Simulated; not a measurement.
Computed with DFT PBE, scalar-relativistic, plane waves, PAW. Settings: cutoff 420 eV, Γ-centred meshes spaced at most about 0.3 Å⁻¹, and about 0.25 Å⁻¹ or finer for metals (2π included), Gaussian smearing. No spin polarisation.

Each guess is relaxed in cell and atoms at zero pressure, on a coarse mesh first where it starts far from rest and then on a converged one. The steps can't lower the symmetry of the start, but it can rise. Energies are static (0 K, no zero-point motion).

This guess for Li3As isn't its lowest structure:

```
CELL_PARAMETERS angstrom
2.42124 -1.38417 0.00000
2.42124 1.38417 0.00000
-1.71471 0.00000 8.66570
ATOMIC_POSITIONS crystal
Li 0.15476 0.15476 0.67994
Li 0.50000 0.50000 0.50000
Li 0.84524 0.84524 0.32006
As 0.00000 0.00000 0.00000
```

Q: What does it relax into?

A: C2/m at 14.5 Å³/atom → C2/m at 18.8 Å³/atom. Conventional cell: a = 5.138 Å, b = 3.163 Å, c = 9.605 Å, β = 105.3°. Around Li on a site of symmetry m lie 3 As at 2.65 Å, 8 Li at 3.02–3.16 Å and 1 Li at 3.37 Å; Li on a site of symmetry 2/m has 10 Li at 3.02–3.16 Å and 2 Li at 3.37 Å; As is surrounded by 6 Li at 2.65 Å and 6 As at 3.02–3.16 Å.

```xyz
4
Lattice="2.5690 -1.5815 0.0000 2.5690 1.5815 0.0000 -2.5424 0.0000 9.2621" Properties=species:S:1:pos:R:3 pbc="T T T"
Li   -0.7748    0.0000    7.2908
Li    1.2978    0.0000    4.6310
Li    3.3705    0.0000    1.9713
As    0.0000    0.0000    0.0000
```

Q: How far does this end lie above the lowest form of Li3As relaxed in the same way, and what is that form?

A: It lies 0.51 eV/atom above the lowest of the 8 forms computed, a structure that the Crystallography Open Database (COD) lists, of the Na3As type. Space group P6_3/mmc (No. 194), hexagonal, a = 4.364 Å, c = 7.792 Å. Li on a site of symmetry -6m2 has 3 As at 2.52 Å and 6 Li at 2.83 Å; Li on a site of symmetry 3m is surrounded by 1 Li at 2.58 Å, 1 As at 2.61 Å, 3 As at 2.83 Å and 6 Li at 2.83–2.84 Å; As has 5 Li at 2.52–2.61 Å and 6 Li at 2.83 Å. That form has 16.1 Å³/atom and a gap of 0.65 eV on its mesh; the guess's end has none. Counting Li atoms around As (those within 1.25 times the shortest such distance or 1.15 times the sum of covalent radii, 1.27 where that leaves under three), the guess's end has As 6 and the lowest form has As 11.

Kohn–Sham gaps at this level usually fall short of measured ones. The zero gap of C2/m may come from the functional, which often closes small gaps. Some types were kept out of the candidates beforehand, so the set may lack a known form.
